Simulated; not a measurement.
# Step by step: NiTe₂, relaxation of cell and atoms

The calculation used an electronic-structure code, DFT, PBE, PAW with the program's default frozen-core files, scalar-relativistic.

Command: `dft run input.yaml --threads 1 --pin off --max-ram 6144MiB --backend cpu --events-out ev --progress --plain --runs-dir out` The run took about 120 s on 1 thread of a shared machine.

```yaml
crystal:
  lattice:
    - [3.9613302781, 0.0, 0.0]
    - [-1.980665139, 3.4306126536, 0.0]
    - [0.0, 0.0, 5.4346455537]
  atoms:
    - { symbol: Ni, position: [0.0, 0.0, 0.0], spin: 1.5 }
    - { symbol: Te, position: [0.3333333333, 0.6666666667, 0.25] }
    - { symbol: Te, position: [0.6666666667, 0.3333333333, 0.75] }
magnetization:
  spin_polarized: true
kpoints:
  mp_grid: { grid: [10, 10, 6] }
scf:
  occupations: { method: fermi_dirac, width: 0.05 }
hamiltonian:
  xc: pbe
  pseudopotentials: { kind: paw }
output:
  forces: true
  stress: true
  efg: { contact_densities: true }
relax:
  f_tol: 0.005
  max_steps: 80
  cell: {}
```

No spin–orbit coupling, which matters for the heavy atoms here.

The run is spin-polarised from parallel moments and ends with 0.00 μB in the cell; other orders may lie lower.

The geometry is COD entry 9009113, unchecked; take it as a test cell. It differs from other determinations. The listed cell was then made from it by scaling, straining or moving an atom.

The cutoff is 420 eV; energies and pressures of the walk include the program's estimate of the Pulay term.

Each frame lists the cell vectors (Å), then Cartesian positions (Å) and forces (eV/Å). Free energies count from the first step, -19800.2262 eV.

The walk took 6 evaluations in all; steps that aren't listed are left out.

Step 1: E = 0.0 meV, P = -4.32 GPa

```
cell 3.9613 0.0000 0.0000 -1.9807 3.4306 0.0000 0.0000 0.0000 5.4346
Ni    0.0000    0.0000    0.0000     0.000   0.000   0.000
Te    0.0000    2.2871    1.3587     0.000   0.000  -0.511
Te    1.9807    1.1435    4.0760     0.000   0.000   0.511
```

Step 2: E = -14.2 meV, P = 3.72 GPa

```
cell 3.8720 0.0000 0.0000 -1.9360 3.3533 0.0000 0.0000 0.0000 5.2726
Ni    0.0000    0.0000    0.0000     0.000   0.000   0.000
Te    0.0000    2.2355    1.2360     0.000   0.000   0.751
Te    1.9360    1.1178    4.0366     0.000   0.000  -0.751
```

Step 3: E = -66.7 meV, P = 0.10 GPa

```
cell 3.8830 0.0000 0.0000 -1.9415 3.3628 0.0000 0.0000 0.0000 5.2696
Ni    0.0000    0.0000    0.0000     0.000   0.000   0.000
Te    0.0000    2.2419    1.3251     0.000   0.000  -0.158
Te    1.9415    1.1209    3.9445     0.000   0.000   0.158
```

Step 4: E = -71.6 meV, P = 0.00 GPa

```
cell 3.8915 0.0000 0.0000 -1.9457 3.3701 0.0000 0.0000 0.0000 5.3156
Ni    0.0000    0.0000    0.0000     0.000   0.000   0.000
Te    0.0000    2.2467    1.3081     0.000   0.000  -0.011
Te    1.9457    1.1234    4.0076     0.000   0.000   0.011
```

Question: How does the relaxation end?

Answer: It converges, with a = 3.890 Å, b = 3.890 Å, c = 5.326 Å, α = 90.00°, β = 90.00°, γ = 120.00° (conventional cell, space group P-3m1). The last solve (on a basis chosen afresh for the final cell, so its energy is not quite comparable) gives E = -70.7 meV, P = -0.01 GPa:
```
cell 3.8904 0.0000 0.0000 -1.9452 3.3692 0.0000 0.0000 0.0000 5.3263
Ni    0.0000    0.0000    0.0000     0.000   0.000   0.000
Te    0.0000    2.2461    1.3082     0.000   0.000  -0.004
Te    1.9452    1.1231    4.0181     0.000   0.000   0.004
```
